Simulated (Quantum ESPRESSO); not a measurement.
The system is CuO.

```
Cu O
1.0
     2.87950    0.00000    0.00000
     0.03907    2.87928    0.00000
     0.01750    0.01724    5.17634
Cu O
2 2
Direct
  0.00000 0.50000 0.00000
  0.50000 0.00000 0.50000
  0.99842 0.00167 0.74989
  0.00158 0.99833 0.25011
```

The cell comes from a database or a generator and needn't be the stable form of this composition.

Base run:

```yaml
Program: Quantum ESPRESSO 7.5
Functional: LDA
Potentials_or_basis: GBRV 1.5 LDA
Cutoff: 762 eV
Density_cutoff: 6095 eV
k_mesh: 9 × 9 × 5
Occupations: fermi-dirac, width 0.05 eV
Spin: no spin polarisation
```

Its results: band gap on the k mesh none (metal or under the smearing width); pressure -7.6 GPa; largest force 0.014 eV/Å.

Task: The run is repeated on the same cell with these changes: functional from LDA to PBEsol; potentials or basis from GBRV 1.5 LDA to GBRV 1.5 PBEsol. What comes out?

Result: Band gap on the k mesh none (metal or under the smearing width); pressure -1.4 GPa; largest force 0.012 eV/Å.

Caveats: the run has no spin polarisation; semilocal functionals often make such compounds metallic where correlation or magnetic order opens a gap, which also shifts bond lengths.

Wall-clock times with 4 atoms in the input: LDA band structure, 3 min; PBEsol band structure, 3.1 min. They ran on 2 MPI ranks of Intel Xeon Platinum 8488C (Sapphire Rapids). This isn't a like-for-like benchmark. The hosts were shared with other jobs, which can slow a run.
